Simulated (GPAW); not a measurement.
# MnN (F-43m) in GPAW: a series of runs, part 2 of 2

GPAW 26.7.0.

## Step 3: Single point, PBE+U, collinear spin, ferromagnetic start

The input, run.py:

```python
from ase.dft.bandgap import bandgap
from ase.io import read, write
from ase.units import GPa
from gpaw import GPAW, PW

atoms = read('MnN.xyz')
atoms.set_initial_magnetic_moments([4.0, 0.0])

calc = GPAW(mode=PW(800),
            xc='PBE',
            kpts={'size': (8, 8, 8), 'gamma': True},
            occupations={'name': 'fermi-dirac', 'width': 0.05},
            setups={'Mn': ':d,8.0'},
            nbands=20,
            convergence={'density': 1e-05, 'energy': 1e-05},
            maxiter=150,
            txt='gpaw.txt')
atoms.calc = calc
energy = atoms.get_potential_energy()
forces = atoms.get_forces()
stress = atoms.get_stress()
calc.write('gs.gpw')
write('result.traj', atoms)
print(f'Energy: {energy:.6f} eV')
print('Forces (eV/A):')
print(forces.round(4))
print('Stress (GPa):', (stress / GPa).round(3))
print('Moments:', calc.get_magnetic_moments().round(3))
print('Fermi level:', round(calc.get_fermi_level(), 4), 'eV')
print(f'Gap: {bandgap(calc)[0]:.4f} eV, direct: {bandgap(calc, direct=True)[0]:.4f} eV')
```

The input, MnN.xyz:

```xyz
2
Lattice="0.0000000000 2.1154690100 2.1154690100 2.1154690100 0.0000000000 2.1154690100 2.1154690100 2.1154690100 0.0000000000" Properties=species:S:1:pos:R:3 pbc="T T T"
Mn     0.0000000000      0.0000000000      0.0000000000
N      3.1732035150      3.1732035150      3.1732035150
```

Potentials or basis: GPAW PAW data sets (gpaw-data 1.2.1), pw.

On the command line:

```
$ OMP_NUM_THREADS=1 python run.py
```

gpaw.txt:

```text
__  _  _
 | _ |_)|_||  |
 |__||  | ||/\| - 26.7.0

Input parameters:
  mode=PW(ecut=800.0),
  convergence={'density': 1e-05, 'energy': 1e-05},
  kpts=MonkhorstPack(size=(8, 8, 8), gamma=True),
  maxiter=150,
  nbands=20,
  occupations=Occupations(name='fermi-dirac', width=0.05),
  setups={'Mn': ':d,8.0'},
  xc=XC(name='PBE')

Diagonalizing LCAO Hamiltonian
Converting LCAO to pw mode

                 N

       Mn

Atoms  # Å, Bohr magnetons
|   | symbol |        x |        y |        z |    initial magnetic moments |
|---|--------|----------|----------|----------|-----------------------------|
| 0 |     Mn | 0.000000 | 0.000000 | 0.000000 | ( 0.0000,  0.0000,  4.0000) |
| 1 |      N | 3.173204 | 3.173204 | 3.173204 | ( 0.0000,  0.0000,  0.0000) |

Unit cell  # Å
| periodic |        x |        y |        z |  lengths |    angles |
|----------|----------|----------|----------|----------|-----------|
|      yes | 0.000000 | 2.115469 | 2.115469 | 2.991725 | 60.000000 |
|      yes | 2.115469 | 0.000000 | 2.115469 | 2.991725 | 60.000000 |
|      yes | 2.115469 | 2.115469 | 0.000000 | 2.991725 | 60.000000 |

Number of symmetries: 24
Symmetry operations  # r_c * U_cc + t_c -> r_c
|    | kind |            matrix            |
|----|------|------------------------------|
|  0 |  E   |  1, 0, 0,  0, 1, 0,  0, 0, 1 |
|  1 |  σ   |  1, 0, 0,  0, 0, 1,  0, 1, 0 |
|  2 |  σ   |  1, 0,-1,  0, 1,-1,  0, 0,-1 |
|  3 |  C3  |  1, 0,-1,  0, 0,-1,  0, 1,-1 |
|  4 |  C3  |  1,-1, 0,  0,-1, 1,  0,-1, 0 |
|  5 |  σ   |  1,-1, 0,  0,-1, 0,  0,-1, 1 |
|  6 |  σ   |  0, 1, 0,  1, 0, 0,  0, 0, 1 |
|  7 |  C3  |  0, 1, 0,  0, 0, 1,  1, 0, 0 |
|  8 |  C2  |  0, 1,-1,  1, 0,-1,  0, 0,-1 |
|  9 |  S4  |  0, 1,-1,  0, 0,-1,  1, 0,-1 |
| 10 |  C3  |  0, 0, 1,  1, 0, 0,  0, 1, 0 |
| 11 |  σ   |  0, 0, 1,  0, 1, 0,  1, 0, 0 |
| 12 |  S4  |  0, 0,-1,  1, 0,-1,  0, 1,-1 |
| 13 |  C3  |  0, 0,-1,  0, 1,-1,  1, 0,-1 |
| 14 |  S4  |  0,-1, 1,  1,-1, 0,  0,-1, 0 |
| 15 |  C2  |  0,-1, 1,  0,-1, 0,  1,-1, 0 |
| 16 |  C3  |  0,-1, 0,  1,-1, 0,  0,-1, 1 |
| 17 |  S4  |  0,-1, 0,  0,-1, 1,  1,-1, 0 |
| 18 |  S4  | -1, 1, 0, -1, 0, 1, -1, 0, 0 |
| 19 |  C3  | -1, 1, 0, -1, 0, 0, -1, 0, 1 |
| 20 |  C3  | -1, 0, 1, -1, 1, 0, -1, 0, 0 |
| 21 |  S4  | -1, 0, 1, -1, 0, 0, -1, 1, 0 |
| 22 |  σ   | -1, 0, 0, -1, 1, 0, -1, 0, 1 |
| 23 |  C2  | -1, 0, 0, -1, 0, 1, -1, 1, 0 |

BZ-sampling:
  Number of BZ points: 512
  Number of IBZ points: 29

  Monkhorst-Pack size: [8, 8, 8]
  Monkhorst-Pack shift: [0.0625, 0.0625, 0.0625]

K-points  # in reciprocal-cell coordinates
|     |                                coordinates |     weight |
|-----|--------------------------------------------|------------|
|   0 | (  0.00000000,   0.00000000,   0.00000000) | 0.00195312 |
|   1 | (  0.12500000,   0.12500000,   0.00000000) | 0.01171875 |
|   2 | (  0.12500000,   0.12500000,   0.12500000) | 0.01562500 |
|   3 | (  0.25000000,   0.12500000,   0.12500000) | 0.02343750 |
|   4 | (  0.25000000,   0.25000000,   0.00000000) | 0.01171875 |
|   5 | (  0.25000000,   0.25000000,   0.12500000) | 0.04687500 |
|   6 | (  0.25000000,   0.25000000,   0.25000000) | 0.01562500 |
|   7 | (  0.37500000,   0.25000000,  -0.37500000) | 0.04687500 |
|   8 | (  0.37500000,   0.25000000,   0.12500000) | 0.04687500 |
|   9 | (  0.37500000,   0.25000000,   0.25000000) | 0.04687500 |
| ... |                                            |            |
|  28 | (  0.50000000,   0.50000000,   0.50000000) | 0.00781250 |

Plane wave coefficients: 982
Cutoff: 800.0 eV

Spin-components: 2 (collinear spins)
Bands:           20
Projectors:      11
Spin-degeneracy: 1
Datatype:        complex128

Parallelization:
  kpt:    1
  domain: 1
  band:   1

Density:
  Valence electrons: 20.0
  Components: 2
  Grid points: [20 20 20]
  Charge: 0.0  # |e|

Potential:
  Grid points: [20 20 20]

species:
  Mn:
    name:    Manganese
    Z:       25.0
    valence: 15
    core:    10
    charge:  0.0  # [|e|]
    Hubbard: {U: 8.0,  # eV
              l: 2,
              scale: True}
    compensation charges:
      type: gauss
      rc: 0.38  # [Å]
      lmax: 2
    cutoffs:
      filter: 2.14  # [Å]
      core: 0.86  # [Å]
    projectors
    | kind |    occ | energy [eV] | rcut [Å] |
    |------|--------|-------------|----------|
    |   3s |  2.000 |     -85.859 |    1.275 |
    |   4s |  2.000 |      -5.106 |    1.275 |
    |   3p |  6.000 |     -54.597 |    1.281 |
    |   4p |  0.000 |      -1.371 |    1.281 |
    |   3d |  5.000 |      -6.771 |    1.138 |
    |    d |        |      20.441 |    1.138 |

    Using partial waves for Mn as LCAO basis

  N:
    name:    Nitrogen
    Z:       7.0
    valence: 5
    core:    2
    charge:  0.0  # [|e|]
    compensation charges:
      type: gauss
      rc: 0.18  # [Å]
      lmax: 2
    cutoffs:
      filter: 1.11  # [Å]
      core: 0.96  # [Å]
    projectors
    | kind |    occ | energy [eV] | rcut [Å] |
    |------|--------|-------------|----------|
    |   2s |  2.000 |     -18.583 |    0.603 |
    |   2p |  3.000 |      -7.089 |    0.529 |
    |    s |        |       8.629 |    0.603 |
    |    p |        |      20.123 |    0.529 |
    |    d |        |       0.000 |    0.577 |

    Using partial waves for N as LCAO basis

Reference energy: -32995.809577  # eV

eigensolver:
  PPCG
  Converge bands: occupied
  niter=2

density mixing:
  MSR1-Mixer
  Pratt-step length: 0.05
  Maximum mixing coefficient: 0.75
  Old densities: 10
  SVD Regularization: 0.005
  Good broyden scale: 1.0
  Trust region scale: 1.0
  Backstep threshold: 4.0
  History deletion threshold: 6.0
  Fourier metric: weight=20.0, sigma=0.015

occupation numbers:
  Fermi-Dirac:
    width: 0.0500  # eV

poisson solver:
  ecut: 6400.0  # eV

xc functional:
  name: PBE with 2 nearest neighbor stencil

convergence criteria:
- Maximum integral of absolute [dens]ity change: 1e-05 electrons / valence electron
- Maximum [total energy] change in last 3 cyles: 1e-05 eV / valence electron
- Maximum integral of absolute [eigenst]ate change: 4e-08 eV^2 / valence electron
maximum number of iterations: 150

SCF iterations
|iter     | |      energy | eigst |  dens |  magmom |
|---------|-|-------------|-------|-------|---------|
|iter:   1| |  -15.488859 | +0.12 |       |  +4.0040|
|iter:   2| |  -14.984796 | -1.97 | -0.84 |  +4.0038|
|iter:   3| |  -13.814252 | -1.14 | -0.89 |  +4.0018|
|iter:   4| |  -13.879132 | -3.02 | -1.38 |  +4.0008|
|iter:   5| |  -13.905418 | -3.13 | -1.70 |  +4.0002|
|iter:   6| |  -13.908871 | -4.28 | -2.13 |  +4.0000|
|iter:   7| |  -13.909287 | -4.90 | -2.67 |  +4.0000|
|iter:   8| |  -13.909305 | -6.06 | -3.36 |  +4.0000|
|iter:   9| |  -13.909306c| -6.96 | -3.82 |  +4.0000|
|iter:  10| |  -13.909305c| -8.03c| -4.90 |  +4.0000|
|iter:  11| |  -13.909305c| -8.35c| -5.33c|  +4.0000|

Converged in 11 steps
Energy contributions relative to reference atoms: (reference = -32995.809577)

Energy contributions:
  Kinetic:          63.178274
  Coulomb:         -52.516855
  Zero:              0.085999
  External:          0.000000
  Xc:              -24.653509
  Entropy:          -0.006430
  Spinorbit:         0.000000
  ----------------------------
  Free energy:     -13.912521
  Extrapolated:    -13.909305

dipole moment: (-8.149570, -8.149570, -8.149570)  # |e|*Ang

Total magnetic moment: (0.000000, 0.000000, 4.000000)

Local magnetic moments
|        x |        y |         z |
|----------|----------|-----------|
| 0.000000 | 0.000000 |  4.134491 |  # Mn   0
| 0.000000 | 0.000000 | -0.160724 |  # N    1

Fermi level: 10.146
Eigenvalues  # (at kpt = [0.000, 0.000, 0.000])
| band index |      eig [eV] | occ [0-1] |      eig [eV] | occ [0-1] |
|------------|---------------|-----------|---------------|-----------|
|          0 |       -71.075 |     1.000 |       -66.453 |     1.000 |
|          1 |       -39.876 |     1.000 |       -35.352 |     1.000 |
|          2 |       -39.876 |     1.000 |       -35.352 |     1.000 |
|          3 |       -39.876 |     1.000 |       -35.352 |     1.000 |
|          4 |        -7.004 |     1.000 |        -7.054 |     1.000 |
|          5 |         1.152 |     1.000 |         5.978 |     1.000 |
[... 9 lines left out ...]
|         15 |        25.446 |     0.000 |        26.786 |     0.000 |
|         16 |        25.446 |     0.000 |        26.786 |     0.000 |
|        ... |               |           |               |           |
|         19 |        31.160 |     0.000 |        34.065 |     0.000 |

No gap
No difference between direct/indirect transitions

Forces  # eV/Ang
|       x |       y |        z |
|---------|---------|----------|
| 0.00000 | 0.00000 | -0.00000 |  # Mn   0
| 0.00000 | 0.00000 | -0.00000 |  # N    1

Stress tensor  # eV/Ang^3
|         x |         y |         z |
|-----------|-----------|-----------|
| -0.612555 | -0.000000 |  0.000000 |
| -0.000000 | -0.612555 |  0.000000 |
|  0.000000 |  0.000000 | -0.612555 |

# Writing to gs.gpw (mode='')
```

Wall time 18 s (1 thread of Arm Neoverse V2, shared host); peak memory 0.17 GiB.

What came out:

```yaml
Free_energy: -13.9125 eV
Pressure: 98.1 GPa
Band_gap_on_the_k_mesh: none (metal or under the smearing width)
Net_moment: 4.00 μB per cell
Site_moments: Mn +4.13; N -0.16 μB
```

Caveat: the pressure on the cell as given is tens of GPa; a cell with one magnetic atom can't hold antiferromagnetic order, which such compounds often take.
